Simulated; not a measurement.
What DFT gives for ThGe2Pd2

```yaml
crystal:
  lattice:
    - [0.00000, 4.27418, 0.00000]
    - [4.27418, 0.00000, 0.00000]
    - [2.13709, 2.13709, -5.02751]
  atoms:
    - { symbol: Th, position: [0.00000, 0.00000, 0.00000] }
    - { symbol: Pd, position: [0.75000, 0.25000, 0.50000] }
    - { symbol: Pd, position: [0.25000, 0.75000, 0.50000] }
    - { symbol: Ge, position: [0.37500, 0.37500, 0.25000] }
    - { symbol: Ge, position: [0.62500, 0.62500, 0.75000] }
```

Single point with PBE, no spin polarisation. Cutoff 420 eV, PAW datasets, 9×9×9 Γ-centred k mesh, gaussian filling (width 0.1597 eV).

Task: Is there a gap?

Result: It is a metal, with about 2.4 states/eV a cell as the mean within 0.25 eV of the Fermi level, mostly Th d (27 %), Ge p (26 %) and Pd d (25 %).

Task: What is the formation energy?

Result: -0.78 eV an atom against the elements' usual phases (free molecules for gases, crystals otherwise, with no correction for O₂ or N₂), so it is bound against them; other compounds may still compete. Relaxing would lower it.

Task: Give the Bader charges.

Result: Bader charges in e: Th +1.74, Ge -0.20, Pd -0.67. In the mean Th gives up most and Pd takes most.

Task: Where is the largest force?

Result: The largest is on Ge4 (and as large on other atoms): 0.86 eV/Å, components (0.00, 0.00, 0.86). It makes 120° with the line to a nearest neighbour, Pd2 at 2.48 Å.

Task: Is the cell too large or too small?

Result: The pressure is 7.5 GPa (compression positive), so with the atoms held at these fractions the cell would first expand; the forces are large, so a full relaxation may end otherwise. The principal stresses 6.4, 8.0, 8.0 GPa differ, so its shape would change too.

Task: Describe some of the short contacts.

Result: Pd–Ge at 2.48 Å: least valence density 0.44 e/Å³ and ELF 0.35 there. Ge–Ge at 2.51 Å: least valence density 0.40 e/Å³ and ELF 0.58 there. Th–Ge at 3.27 Å: least valence density 0.17 e/Å³ and ELF 0.18 there. Both are smooth PAW fields, read partly inside the augmentation spheres.

Origin: a database entry at a rescaled volume. Caveats: wide smearing.

The run behind this (5 atoms in its input) took 76 s on one thread (processor not recorded). The program was a development build.
